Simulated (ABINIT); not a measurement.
# SiC (Moissanite 3C): single point with PBE

**Experimental background.**

“Insight into the structural, elastic and electronic properties of a new orthorhombic 6O-SiC polytype”, 2020, pmc:7200658 quotes, for a bulk crystal of SiC: band gap 2.4 eV (indirect).

SiC (Moissanite 3C):

```
Si C
1.0
     0.00000    2.17900    2.17900
     2.17900    0.00000    2.17900
     2.17900    2.17900    0.00000
Si C
1 1
Direct
  0.00000 0.00000 0.00000
  0.75000 0.75000 0.75000
```

```
Program             : ABINIT 10.8.3 (patched build)
Task                : single point
Functional          : PBE
Potentials or basis : JTH PAW PBE v2.0
Cutoff              : 626 eV
k mesh              : 10 × 10 × 10
Occupations         : fermi-dirac, width 0.05 eV
Spin                : no spin polarisation
```

```yaml
Pressure: 2.8 GPa
Band_gap_on_the_k_mesh: 1.36 eV, indirect (least direct gap 4.57 eV)
Valence_electrons_inside_the_program's_atomic_spheres: Si 1.69; C 2.56
```

Levels at points of the mesh, in eV from the valence-band top:
```csv
k point,band 1,band 2,band 3,band 4,band 5,band 6,band 7,band 8
"(0.00, 0.00, 0.00)",-15.43,0.00,0.00,0.00,6.18,7.27,7.27,7.27
"(0.50, 0.00, 0.00)",-11.87,-8.56,-1.07,-1.07,5.42,7.24,7.24,10.05
"(0.50, 0.50, 0.00)",-10.41,-7.83,-3.21,-3.21,1.36,4.32,14.10,14.10
```

Run time: 9.1 s on 1 thread of Arm Neoverse V2 (shared host), peak memory 0.09 GiB.

A measured gap of SiC is 2.4 eV (indirect; quoted in “Insight into the structural, elastic and electronic properties of a new orthorhombic 6O-SiC polytype”, 2020, pmc:7200658); the calculated 1.36 eV misses it by -1.04 eV. The value is that of PBE on a finite k mesh, which can miss the band edges, without temperature or zero-point motion. Semilocal functionals fall short of measured gaps as a rule.
